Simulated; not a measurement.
Input and command of a calculation (plane waves; scalar-relativistic PAW potentials unless the input names others):

```yaml
crystal:
  lattice:
    - [0.0, -2.1664615256, -2.1664615256]
    - [0.0, 2.1664615256, -2.1664615256]
    - [4.3329230512, 0.0, 0.0]
  atoms:
    - { symbol: Ti, position: [0.5028955561, 0.4971044439, 0.5] }
    - { symbol: Ti, position: [1.0028955561, 0.9971044439, 0.0] }
    - { symbol: C, position: [0.4884604459, 0.5115395541, 0.0] }
    - { symbol: C, position: [-0.0115395541, 0.0115395541, 0.5] }
basis:
  ecutwfc: 420
kpoints:
  mp_grid: { grid: [1, 1, 1] }
hamiltonian:
  xc: pbe
scf:
  occupations: { method: gaussian, width: 0.15 }
  max_iter: 80
output:
  forces: true
  eigenvalues: true
  stress: true
```

```bash
dft run input.yaml --threads 2 --pin off --max-ram 5120MiB --backend cpu --events-out ev --progress --plain --runs-dir out
```

Abridged log:
```
Pseudopotentials: kind: paw
Pseudopotential: Ti, paw, valence charge 12, recommended cutoff 420 eV (normal)
Pseudopotential: C, paw, valence charge 4, recommended cutoff 420 eV (normal)
Functional definition: PBE
Crystal: 4 atoms, lattice volume = 40.674 Å³
Basis set: ecut = 420 eV, 799 PW (Γ), exchange–correlation on 48×48×60 points (8 copies of the dense FFT grid, shifted against one another)
Bands: 20, of which v1, the nominal top of the filled ones, is band 16 counted from 1 (15 counted from 0)
Symmetry: 8 space group operations
Space group: I4mm (ITA 107), of the structure as read, at distance tolerance 3.4e-5 Å
k-points: 1
Initial density: superposition of atomic densities (neutral atoms: chi_scale 0, normalization atom), corrected by the library's trained network
Initial wavefunctions: pseudopotential atomic-orbital guess
Functional: x = pbe(κ = 0.804, μ = 0.21951497), c = pbe(β = 0.06672455)
SCF iter   1: F=—  HF=-5484.157298 eV  |F-HF|=—  |Δ(HF+E_count)|=         —  Δρ=1.36e-1  dr2=5.82e0  ethr=1.77e-3  ⟨swp⟩=4.0  Hψ=82  notcnv=0
SCF iter   2: F=—  HF=-5483.424832 eV  |F-HF|=—  |Δ(HF+E_count)|=   7.32e-1  Δρ=4.85e-2  dr2=4.52e-1  ethr=1.77e-3  ⟨swp⟩=2.0  Hψ=45  notcnv=0
SCF iter   3: F=—  HF=-5483.389161 eV  |F-HF|=—  |Δ(HF+E_count)|=   3.57e-2  Δρ=2.42e-2  dr2=1.17e-1  ethr=1.41e-3  ⟨swp⟩=2.0  Hψ=22  notcnv=0
SCF iter   4: F=—  HF=-5483.392678 eV  |F-HF|=—  |Δ(HF+E_count)|=   3.52e-3  Δρ=1.33e-2  dr2=5.89e-2  ethr=3.66e-4  ⟨swp⟩=2.0  Hψ=21  notcnv=0
SCF iter   5: F=—  HF=-5483.388939 eV  |F-HF|=—  |Δ(HF+E_count)|=   3.74e-3  Δρ=2.99e-3  dr2=2.47e-3  ethr=1.84e-4  ⟨swp⟩=1.0  Hψ=20  notcnv=0
SCF iter   6: F=—  HF=-5483.389127 eV  |F-HF|=—  |Δ(HF+E_count)|=   1.88e-4  Δρ=7.18e-4  dr2=1.17e-4  ethr=7.71e-6  ⟨swp⟩=1.0  Hψ=20  notcnv=0
SCF iter   7: F=—  HF=-5483.389147 eV  |F-HF|=—  |Δ(HF+E_count)|=   1.95e-5  Δρ=2.10e-4  dr2=1.78e-5  ethr=3.66e-7  ⟨swp⟩=2.0  Hψ=21  notcnv=0
SCF iter   8: F=—  HF=-5483.388692 eV  |F-HF|=—  |Δ(HF+E_count)|=   4.55e-4  Δρ=1.20e-4  dr2=5.89e-6  ethr=5.55e-8  ⟨swp⟩=2.0  Hψ=33  notcnv=0
SCF iter   9: F=—  HF=-5483.388692 eV  |F-HF|=—  |Δ(HF+E_count)|=   1.28e-7  Δρ=4.56e-5  dr2=9.08e-7  ethr=1.84e-8  ⟨swp⟩=1.0  Hψ=20  notcnv=0
SCF iter  10: F=-5483.388692 eV  HF=-5483.388692 eV  |F-HF|=1.69e-8  |Δ(HF+E_count)|=   1.77e-8  Δρ=7.79e-6  dr2=2.52e-8  ethr=3.13e-10  ⟨swp⟩=3.0  Hψ=62  notcnv=0
SCF 1 converged in 10 iterations: F = -5483.388692 eV  dr2 = 2.52e-8
SCF converged after 10 iterations
Free energy (F): -5483.388692 eV
Harris-Foulkes:  -5483.388692 eV  (|F-HF|=1.69e-8)
Internal energy: -5483.184991 eV  (E = F + TS)
E sigma→0 (E₀):  -5483.286841 eV
Entropy (-TS):   -0.203701 eV (-50.925 meV/atom)
Fermi energy:    15.730976 eV
--- Forces (eV/Å), atoms counted from 1 ---
  atom   1  Ti     0.00000000    -8.38554339     0.00000000
  atom   2  Ti     0.00000000    -8.38554339     0.00000000
  atom   3  C      0.00000000     8.38559462     0.00000000
  atom   4  C      0.00000000     8.38559462     0.00000000
--- Stress (GPa, compression-positive) ---
       44.598555       0.000000       0.000000
        0.000000      79.088112       0.000000
        0.000000       0.000000      95.789946
  P = ⅓ Tr σ = 73.1589 GPa (731.589 kbar)
```

**Question.** What is wrong with this input?

**Answer.** The fault is one k-point for a small cell (kpoints.mp_grid.grid: [20, 20, 14] → [1, 1, 1], the first being the value of the sound run). Setting it back cures it. The run converged all the same, with an energy at zero smearing 5.3 eV/atom above the reference's, pressure 73.16 GPa, largest force 8.386 eV/Å, gap on the mesh 0.05 eV, so convergence alone doesn't show that an input is right. A reference run from the same start on usual settings converged with pressure 0.47 GPa, largest force 0.574 eV/Å, no gap on the mesh.

Time: 0.3 s on 2 threads of Intel(R) Xeon(R) Platinum 8488C (Sapphire Rapids) (shared host), peak memory 0.3 GiB.